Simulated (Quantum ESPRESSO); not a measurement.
AlAs:

```
CELL_PARAMETERS angstrom
0.00000 2.83040 2.83040
2.83040 0.00000 2.83040
2.83040 2.83040 0.00000
ATOMIC_POSITIONS crystal
As 0.75000 0.75000 0.75000
Al 0.00000 0.00000 0.00000
```

Base run:

```yaml
Program: Quantum ESPRESSO 7.5
Functional: AM05
Potentials_or_basis: PseudoDojo 0.4.1 SR PBE standard
Cutoff: 1143 eV
Density_cutoff: 4572 eV
k_mesh: 6 × 6 × 6, shifted
Occupations: fermi-dirac, width 0.05 eV
Spin: no spin polarisation
```

Its results: pressure 0.8 GPa; electronic dielectric tensor (diagonal) 9.35.

Question: The run is repeated on the same cell with these changes: functional from AM05 to LDA; potentials or basis from PseudoDojo 0.4.1 SR PBE standard to PseudoDojo 0.4.1 SR LDA standard; cutoff from 1143 eV to 1088 eV; density cutoff from 4572 eV to 4354 eV. What comes out?

Answer: Pressure -1.5 GPa; electronic dielectric tensor (diagonal) 9.55.

Caveats: the potentials were made for another functional, which shifts forces and pressure (some runs).

Timing: of two timed runs behind this (inputs of 2 atoms), the shorter needed 13 min of wall time and the longer 14 min, on one thread of Intel Xeon at 2.5 GHz (Skylake/Cascade Lake). The hosts were shared with other jobs, which can slow a run.
